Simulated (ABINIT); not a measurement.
Crystal: HfS2.

```xyz
3
Lattice="3.6397 0.0000 0.0000 -1.8198 3.1520 0.0000 0.0000 0.0000 6.0556" Properties=species:S:1:pos:R:3 pbc="T T T"
Hf    0.0000    0.0000    0.0000
S     0.0000    2.1014    1.4294
S     1.8198    1.0507    4.6262
```

The cell is a database's computed one.

Base run:

```yaml
Program: ABINIT 10.8.3 (patched build)
Functional: revPBE
Potentials_or_basis: JTH PAW PBE v2.0
Cutoff: 653 eV
k_mesh: 8 × 8 × 5
Occupations: fermi-dirac, width 0.05 eV
Spin: no spin polarisation
```

Its results: band gap on the k mesh 1.27 eV, indirect (least direct gap 1.98 eV); pressure 3.2 GPa; largest force 0.234 eV/Å.

**Question.** The run is repeated on the same cell with these changes: functional from revPBE to RPBE. What comes out?

**Answer.** Band gap on the k mesh 1.29 eV, indirect (least direct gap 2.00 eV); pressure 3.7 GPa; largest force 0.266 eV/Å.

Caveats: the PAW data sets were made with another functional, which shifts forces and pressure a little; spin-orbit coupling is left out, which moves the levels of the heavy elements; an odd mesh through Γ misses points on the zone boundary, where band edges often lie; this functional lacks dispersion, which binds the layers, so the pressure and a relaxed spacing across them are unreliable.

Wall time of the runs with 3 atoms in the input: revPBE single point, 57 s; RPBE single point, 57 s. They ran on one thread of Arm Neoverse V2. Launch command: `abinit run.abi > log 2>&1`. The times give a sense of scale, and aren't a controlled comparison. The hosts were shared with other jobs.
